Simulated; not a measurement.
Eu2O3:

```
Eu O
1.0
     3.78830    0.00000    0.00000
    -1.89415    3.28076    0.00000
     0.00000    0.00000    5.82084
Eu O
2 3
Cartesian
  0.0000 2.1872 1.4112
  1.8941 1.0936 4.4096
  0.0000 2.1872 3.7900
  1.8941 1.0936 2.0309
  0.0000 0.0000 0.0000
```

Measurements of this composition are mostly on another form, of space group No. 206.

Base run:

```yaml
Program: an electronic-structure code
Functional: PBEsol
Potentials_or_basis: built-in PAW
Cutoff: "420 eV (not typed: the program's choice for these potentials)"
k_mesh: 8 × 8 × 5
Occupations: fermi-dirac, width 0.05 eV
Spin: collinear spin, ferromagnetic start
Starting_moments: "[8.5, 8.5, 0.0, 0.0, 0.0] μB"
```

Its results: band gap on the k mesh none (metal or under the smearing width); pressure -4.7 GPa; largest force 0.267 eV/Å.

Problem. The run is repeated on the same cell with these changes: spin from collinear spin, ferromagnetic start to no spin polarisation. What comes out?

Solution. Band gap on the k mesh none (metal or under the smearing width); pressure -12.2 GPa; largest force 0.665 eV/Å.

Caveats: without U or exact exchange the f levels are misplaced, which can close gaps and shift moments and volumes; the PAW data sets come from PBE, with cores solved anew for the run's functional, which leaves a small shift of forces and pressure; spin-orbit coupling is left out, which moves the levels of the heavy elements (some runs).

Time and hardware: of two timed runs behind this (PBEsol single point; inputs of 5 atoms), the shorter took 4.2 s of wall time and the longer 14 s, on 2 threads of Arm Neoverse V2. Launch command: `dft run input.yaml --threads 2 --pin off --max-ram 5632MiB --backend cpu --events-out ev --progress --plain --runs-dir out`. The hosts were shared with other jobs. The program was a development build.
